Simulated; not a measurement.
# Graphite under LDA: testing the k-point mesh

A convergence test of the k-point mesh. The geometry was relaxed under LDA beforehand and stays fixed; 8 values are run, from 2×2×1 to 21×21×7. Wanted are the values from which on the energy stays within 10 and 1 meV/atom, and the pressure within 0.5 GPa, of the last run. Within the series other settings stay, but some runs also write fields, which adds to their time. Spin polarisation is left out.

Computed with an electronic-structure code (DFT LDA, plane waves with PAW, scalar-relativistic, unless a step says otherwise).

1 further run of the same task is left out (set aside as unsound or not needed).

**What is known from experiment.**

The room-temperature lattice constants, quoted from earlier experiment, are a = 2.462 Å and c = 6.707 Å [6]. X-ray diffraction on SP-1 graphite powder gives a layer spacing of 3.36 Å [8], within 0.01 Å of half that c. A static calculation should be compared with a shorter c: cooling to low temperature removes roughly 0.04 Å, and zero-point motion accounts for a further small expansion. The in-plane constant hardly changes on cooling.

The interlayer energy scatters widely, partly because its definition varies. Thermal desorption of polyaromatic hydrocarbons gives a binding energy of 52 ± 5 meV per carbon atom, which the source identifies with the interlayer cohesive energy; it derives a cleavage energy of 61 ± 5 meV/atom from this [7]. Earlier results quoted there are 43 ± 5 meV/atom from heats of wetting and 35 meV/atom from the radial deformation of multi-wall nanotubes [7]. All these routes are indirect.

Force microscopy at 22 °C in ambient air gives average cohesion energies of 0.328 ± 0.028 J/m² for normal separation and 0.361 ± 0.014 J/m² for shear; the source suggests that friction may slightly raise the shear value [4]. Earlier measurements on micrometre-sized square mesas, quoted there, gave 0.35 and 0.37 ± 0.01 J/m², while one on much smaller circular mesas was about a third lower [4]. Energies of 0.33 to 0.37 J/m² correspond to roughly 54 to 61 meV per surface atom. They belong beside a calculated cleavage energy, not the slightly smaller cost of removing one layer.

Inelastic x-ray scattering on a single crystallite of a natural flake, with a total resolution of 3 meV, places the E2g LO mode at 196.0 meV and the B2g out-of-plane optical mode at 107.6 meV, both near Γ [3]. The out-of-phase layer mode ZO′ lies at 13.6 and 23.3 meV at 0.16 and 0.4 of the way from Γ to M [3]. Extrapolation to Γ falls about 3 meV below the 15.7 meV quoted from neutron scattering, which the source regards as agreement [3]. The two finite-wavevector points make the more direct test of a calculated dispersion.

For the electronic structure, valence-band photoemission from HOPG shows features near 3.0 eV (2p-π), 6.0 eV (2p-σ+π), 8.0 eV (2p-σ) and 10.0 eV (2s-σ) [9]. These suit comparison with a cross-section-weighted density of states, not with band energies at a single k-point. The C 1s binding energy is 284.4 ± 0.05 eV [2]. Room-temperature absorption at the carbon K edge of HOPG has π* and σ* resonances around 285 and 292 eV [5]; the core hole pulls spectral weight to lower energy than in the ground-state density of empty states.

Ellipsometry on HOPG at 23 K and 543.5 nm gives n = 2.645 ± 0.030 and k = 0.964 ± 0.037 [1]. The source lists literature values from 2.15 to 2.73 for n and from 0.57 to 1.94 for k, so k in particular is poorly settled. These are effective isotropic constants, so neither should be equated with a calculated in-plane component.

Sources

[1] "Ellipsometry with polarisation analysis at cryogenic temperatures inside a vacuum chamber" (2013, arXiv:1307.5879)
[2] "Highly Boron-Doped Graphite and Diamond Synthesized From Adamantane and Ortho-Carborane under High Pressure" (2021, arXiv:2108.04709)
[3] "The phonon dispersion of graphite by inelastic x-ray scattering" (2007, arXiv:0705.2418)
[4] "Direct measurements of interfacial adhesion in 2D materials and van der Waals heterostructures in ambient air" (2020, doi:10.1038/s41467-020-19411-7)
[5] "Defect-induced magnetism in graphite through neutron irradiation" (2014, arXiv:1410.1308)
[6] "Defect topology and annihilation by cooperative cascading movement of atoms in highly neutron irradiated graphite" (2020, arXiv:2002.05975)
[7] "The interlayer cohesive energy of graphite from thermal desorption of polyaromatic hydrocarbons" (2003, arXiv:cond-mat/0308451)
[8] "Reversible Fluorination of Graphene: towards a Two-Dimensional Wide Bandgap Semiconductor" (2010, arXiv:1005.0113)
[9] "Chemical Modification of Graphene Oxide by Nitrogenation: An X-ray Absorption and Emission Spectroscopy Study" (2017, doi:10.1038/srep42235)

This is context; the session makes no direct comparison.

### Step 1. Starting point

The structure is hexagonal, space group P6_3/mmc (No. 194). Conventional cell: a = 2.445 Å, b = 2.445 Å, c = 6.610 Å, α = 90.00°, β = 90.00°, γ = 120.00°. Around C (site symmetry -6m2) lie 3 C at 1.41 Å.

As a file:

```xyz
4
Lattice="2.4450 0.0000 0.0000 -1.2225 2.1174 0.0000 0.0000 0.0000 6.6105" Properties=species:S:1:pos:R:3 pbc="T T T"
C     1.2225    2.1174    1.6526
C     0.0000    0.0000    4.9578
C     0.0000    1.4116    1.6526
C     1.2225    0.7058    4.9578
```

### Step 2. With a k-mesh of 2×2×1

The run at 2×2×1.

input.yaml

```yaml
crystal:
  lattice:
    - [2.4449954633, 0.0, 0.0]
    - [-1.2224977317, 2.1174281834, 0.0]
    - [0.0, 0.0, 6.6104633561]
  atoms:
    - { symbol: C, position: [1.0, 1.0, 0.25] }
    - { symbol: C, position: [0.0, 0.0, 0.75] }
    - { symbol: C, position: [0.3333333333, 0.6666666667, 0.25] }
    - { symbol: C, position: [0.6666666667, 0.3333333333, 0.75] }
hamiltonian:
  xc: lda
  pseudopotentials:
    kind: paw
    paw:
      C: "pseudopotentials/C.paw"
basis:
  ecutwfc: 420
  fft_grid_basis: typed
kpoints:
  mp_grid: { grid: [2, 2, 1], shift: [0, 0, 0] }
magnetization:
  spin_polarized: false
scf:
  occupations: { method: fermi_dirac, width: 0.05 }
  lower_state_search: "off"
output:
  stress: true
```

The run is started by

```console
dft run input.yaml --threads 2 --pin off --max-ram 5120MiB --backend cpu --events-out ev --progress --plain --runs-dir out
```

The log of the run (excerpt; [...] marks lines left out):

```text
Warning: <dir> the record states the generating functional pbe (its physics header spells it `PBE`), which answers neither for hamiltonian.xc's functional nor for the lda family's — results may be inconsistent (PPs are generated against a specific XC)
Warning: RAYON_NUM_THREADS=2 ignored (pool sized by the plan → 2); use --threads N
[...]
Pseudopotentials: kind: paw
Pseudopotential: C, paw, valence charge 4, recommended cutoff 420 eV (normal), <dir>
Functional definition: SPW92
[...]
Crystal: 4 atoms, lattice volume = 34.223 Å³
Basis set: ecut = 420 eV, 653 PW (Γ)
Bands: 12, of which v1, the nominal top of the filled ones, is band 8 counted from 1 (7 counted from 0)
Symmetry: 24 space group operations
Space group: P63/mmc (ITA 194), of the structure as read, at distance tolerance 3.2e-5 Å
k-points: 2 of 4
[...]
SCF iter   1: F=—  HF=-967.905729 eV  |F-HF|=—  |Δ(HF+E_count)|=         —  Δρ=2.10e-2  dr2=8.68e-2  ethr=1.77e-3  ⟨swp⟩=5.0  Hψ=122  notcnv=0
[...]
SCF iter   6: F=-967.869421 eV  HF=-967.869421 eV  |F-HF|=1.79e-9  |Δ(HF+E_count)|=   1.30e-9  Δρ=3.54e-6  dr2=2.62e-9  ethr=5.23e-10  ⟨swp⟩=3.0  Hψ=93  notcnv=0
[...]
SCF converged after 6 iterations
Free energy (F): -967.869421 eV
[...]
E sigma→0 (E₀):  -967.869421 eV
Fermi energy:    6.846373 eV
[...]
--- Stress (GPa, compression-positive) ---
       22.770392       0.000000       0.000000
        0.000000      22.770392      -0.000000
        0.000000       0.000000     -11.244679
  P = ⅓ Tr σ = 11.4320 GPa (114.320 kbar)
```

Run time: 0.22 s. Hardware: 2 threads of Arm Neoverse V1, shared host; peak memory 0.23 GiB.

### Step 3. With a k-mesh of 4×4×2

The run at 4×4×2.

Edit input.yaml of step 2 so:

```diff
@@ -20,3 +20,3 @@
 kpoints:
-  mp_grid: { grid: [2, 2, 1], shift: [0, 0, 0] }
+  mp_grid: { grid: [4, 4, 2], shift: [0, 0, 0] }
 magnetization:
@@ -28 +28,5 @@
   stress: true
+  write_density: true
+  write_potential: true
+  elf: true
+  volumetric_format: npy
```

The run is started by

```console
dft run input.yaml --threads 2 --pin off --max-ram 5120MiB --backend cpu --events-out ev --progress --plain --runs-dir out
```

The log of the run (excerpt; [...] marks lines left out):

```text
Warning: <dir> the record states the generating functional pbe (its physics header spells it `PBE`), which answers neither for hamiltonian.xc's functional nor for the lda family's — results may be inconsistent (PPs are generated against a specific XC)
Warning: RAYON_NUM_THREADS=2 ignored (pool sized by the plan → 2); use --threads N
[...]
Pseudopotentials: kind: paw
Pseudopotential: C, paw, valence charge 4, recommended cutoff 420 eV (normal), <dir>
Functional definition: SPW92
[...]
Crystal: 4 atoms, lattice volume = 34.223 Å³
Basis set: ecut = 420 eV, 653 PW (Γ)
Bands: 12, of which v1, the nominal top of the filled ones, is band 8 counted from 1 (7 counted from 0)
Symmetry: 24 space group operations
Space group: P63/mmc (ITA 194), of the structure as read, at distance tolerance 3.2e-5 Å
k-points: 8 of 32
[...]
SCF iter   1: F=—  HF=-971.998683 eV  |F-HF|=—  |Δ(HF+E_count)|=         —  Δρ=6.17e-3  dr2=4.37e-3  ethr=1.77e-3  ⟨swp⟩=4.8  Hψ=502  notcnv=0
[...]
SCF iter   6: F=-971.998044 eV  HF=-971.998044 eV  |F-HF|=6.77e-9  |Δ(HF+E_count)|=   4.03e-8  Δρ=7.20e-6  dr2=1.18e-8  ethr=6.25e-10  ⟨swp⟩=8.5  Hψ=590  notcnv=0
[...]
SCF converged after 6 iterations
Free energy (F): -971.998044 eV
[...]
E sigma→0 (E₀):  -971.998044 eV
Fermi energy:    6.815476 eV
[...]
--- Stress (GPa, compression-positive) ---
       -1.031701      -0.000000      -0.000000
       -0.000000      -1.031701       0.000000
       -0.000000       0.000000       0.514003
  P = ⅓ Tr σ = -0.5165 GPa (-5.165 kbar)
--- Band table (eV; the first three rows and the last of 8) ---
  k-point 0: bands = ["-12.5922", "-12.2364", "-1.7663", "0.4305", "4.0675", "4.0675", "4.0879", "4.0879", "10.9878", "15.5118", "15.5118", "15.5710"]
[...]
```

Run time: 0.32 s. Hardware: 2 threads of Arm Neoverse V1, shared host; peak memory 0.24 GiB.

### Step 4. With a k-mesh of 5×5×2

The run at 5×5×2.

Edit input.yaml of step 3 so:

```diff
@@ -20,3 +20,3 @@
 kpoints:
-  mp_grid: { grid: [4, 4, 2], shift: [0, 0, 0] }
+  mp_grid: { grid: [5, 5, 2], shift: [0, 0, 0] }
 magnetization:
```

The run is started by

```console
dft run input.yaml --threads 2 --pin off --max-ram 5120MiB --backend cpu --events-out ev --progress --plain --runs-dir out
```

The log of the run (excerpt; [...] marks lines left out):

```text
Warning: <dir> the record states the generating functional pbe (its physics header spells it `PBE`), which answers neither for hamiltonian.xc's functional nor for the lda family's — results may be inconsistent (PPs are generated against a specific XC)
Warning: RAYON_NUM_THREADS=2 ignored (pool sized by the plan → 2); use --threads N
[...]
Pseudopotentials: kind: paw
Pseudopotential: C, paw, valence charge 4, recommended cutoff 420 eV (normal), <dir>
Functional definition: SPW92
[...]
Crystal: 4 atoms, lattice volume = 34.223 Å³
Basis set: ecut = 420 eV, 653 PW (Γ)
Bands: 12, of which v1, the nominal top of the filled ones, is band 8 counted from 1 (7 counted from 0)
Symmetry: 24 space group operations
Space group: P63/mmc (ITA 194), of the structure as read, at distance tolerance 3.2e-5 Å
k-points: 10 of 50
[...]
SCF iter   1: F=—  HF=-971.898662 eV  |F-HF|=—  |Δ(HF+E_count)|=         —  Δρ=6.08e-3  dr2=4.59e-3  ethr=1.77e-3  ⟨swp⟩=5.0  Hψ=629  notcnv=0
[...]
SCF iter   6: F=-971.897997 eV  HF=-971.897997 eV  |F-HF|=1.74e-9  |Δ(HF+E_count)|=   1.48e-8  Δρ=4.63e-6  dr2=4.15e-9  ethr=6.25e-10  ⟨swp⟩=8.5  Hψ=759  notcnv=0
[...]
SCF converged after 6 iterations
Free energy (F): -971.897997 eV
[...]
E sigma→0 (E₀):  -971.897997 eV
Fermi energy:    7.034021 eV
[...]
--- Stress (GPa, compression-positive) ---
        0.414895       0.000000      -0.000000
       -0.000000       0.414895       0.000000
       -0.000000       0.000000      -0.540253
  P = ⅓ Tr σ = 0.0965 GPa (0.965 kbar)
--- Band table (eV; the first three rows and the last of 10) ---
  k-point 0: bands = ["-12.5987", "-12.2433", "-1.7686", "0.4267", "4.0573", "4.0573", "4.0777", "4.0777", "10.9882", "15.5042", "15.5042", "15.5634"]
[...]
```

Run time: 0.36 s. Hardware: 2 threads of Arm Neoverse V1, shared host; peak memory 0.24 GiB.

[end of part 1 of 2]
